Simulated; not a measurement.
Crystal: TiNi.

```
Ni Ti
1.0
     2.98807    0.00000    0.00000
     0.00000    2.98807    0.00000
     0.00000    0.00000    2.98807
Ni Ti
1 1
Direct
  0.00000 0.00000 0.00000
  0.50000 0.50000 0.50000
```

The cell comes from a database or a generator and needn't be the stable form of this composition.

| Item | Value |
| --- | --- |
| Program | unnamed code |
| Task | relaxation of cell and atoms |
| Functional | PBEsol |
| Potentials or basis | all-electron LAPW, scalar-relativistic |
| Basis error allowed | 0.001 eV/atom |
| k mesh | 9 × 9 × 9 |
| Occupations | fermi-dirac, width 0.05 eV |
| Spin | collinear spin, ferromagnetic start |
| Starting moments | [1.0, 1.0] μB |

At the start: volume 13.34 Å³/atom.

How do energy, volume and symmetry change on relaxing?

Over 3 steps the energy falls by 2.4 meV/atom and the volume is 13.10 Å³/atom (-1.8 %); space group Pm-3m (No. 221, to 0.05 Å); moment 0.00 μB per cell.

Step by step:
```
step  energy change (eV)  largest force (eV/Å)  volume (Å³)
   1              0.0000                0.0000        26.68
   2             -0.0048                0.0000        26.20
   3             -0.0048                0.0000        26.20
```

Final structure:
```cif
data_structure
_symmetry_space_group_name_H-M 'P 1'
_symmetry_Int_Tables_number 1
_cell_length_a 2.9700
_cell_length_b 2.9700
_cell_length_c 2.9700
_cell_angle_alpha 90.000
_cell_angle_beta 90.000
_cell_angle_gamma 90.000
_cell_volume 26.20
loop_
_atom_site_label
_atom_site_type_symbol
_atom_site_fract_x
_atom_site_fract_y
_atom_site_fract_z
_atom_site_occupancy
Ni1 Ni 0.00000 0.00000 0.00000 1
Ti1 Ti 0.50000 0.50000 0.50000 1
```

Caveat: the starting moments weren't kept.

Timing: the PBEsol cell relaxation behind this (2 atoms in its input) needed 33 s of wall time on 2 threads of Arm Neoverse V1, with a peak memory of 0.44 GiB. Command: `dft run input.yaml --threads 2 --pin off --max-ram 6144MiB --backend cpu --events-out ev --progress --plain --runs-dir out`. The host was shared, and the program was a development build.
